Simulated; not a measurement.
A 4-atom cell of Mg2NCl (R-3m) from a materials database, relaxed with r2SCAN in a PAW code. The symmetry is R-3m (No. 166, trigonal); a = 3.293 Å, c = 17.814 Å in the conventional setting, 13.94 Å³ an atom. Mg has 3 N at 2.15 Å and 3 Cl at 2.74 Å; N has 6 Mg at 2.15 Å; Cl has 6 Mg at 2.74 Å.

The axes x, y and z are those of this cell:
```xyz
4
Lattice="1.6466 0.9507 5.9380 -1.6466 0.9507 5.9380 0.0000 -1.9013 5.9380" Properties=species:S:1:pos:R:3 pbc="T T T"
Mg    0.0000    0.0000    3.9709
Mg    0.0000    0.0000   13.8430
N     0.0000    0.0000    8.9069
Cl    0.0000    0.0000    0.0000
```

Unstrained: PBE gives a direct gap of 2.437 eV at Γ. With r2SCAN the gap is 3.120 eV and direct, at Γ. The HSE06 gap is direct at Γ: 3.650 eV. Meshes: PBE 10×10×10, r2SCAN 10×10×10, HSE06 6×6×6. Strains are changes of length per length, and xy shears are angles. After each strain the atoms were relaxed again with r2SCAN within the symmetry that the strain leaves, so tilts or polar shifts that break it weren't tested; points keep the names that they have in the unstrained zone. Spin-unpolarised throughout; all numbers are computed.

Question: Estimate what xy shear, engineering strain (angle) -4.33 % does to the gap.

Answer: PBE: the gap goes from 2.437 to 2.311 eV (-0.126 eV); with r2SCAN the top three valence levels at Γ, grouped 2+1 from the top over 1033 meV, become 1+1+1 over 1153 meV. r2SCAN: the gap goes from 3.120 to 2.989 eV (-0.131 eV). HSE06: the gap goes from 3.650 to 3.532 eV (-0.118 eV). The r2SCAN energy rises by 7.4 meV an atom.

Question: Apply epitaxial -3.42 % in the xy plane, free normal strain +1.03 %. How far does the gap move, against the unstrained cell?

Answer: PBE: the gap goes from 2.437 to 2.453 eV (+0.016 eV). r2SCAN: the gap goes from 3.120 to 3.130 eV (+0.010 eV). HSE06: the gap goes from 3.650 to 3.698 eV (+0.048 eV). The r2SCAN energy rises by 29.2 meV an atom.

The splittings at Γ are without spin-orbit coupling, which regroups them where it is of like size or larger.

Timing: 12 timed runs behind this (inputs of 4 atoms) needed 3.3 s to 2.5 min of wall time each (median 19 s), on 2 to 4 threads of Arm Neoverse N1 or Arm Neoverse V1. Among them: PBE band structure, 4.3 s on 2 threads; PBE single point (2 runs), 3.3 to 12 s each on 4 threads; PBE relaxation, 8.2 s on 2 threads; r2SCAN single point (3 runs), 7.3 to 37 s each on 2 to 4 threads; r2SCAN relaxation, 26 s on 2 threads; HSE06 single point (3 runs), 96 s to 2.5 min each on 2 to 4 threads. Each time covers all that its run computed. The hosts were shared, and the program was a development build.
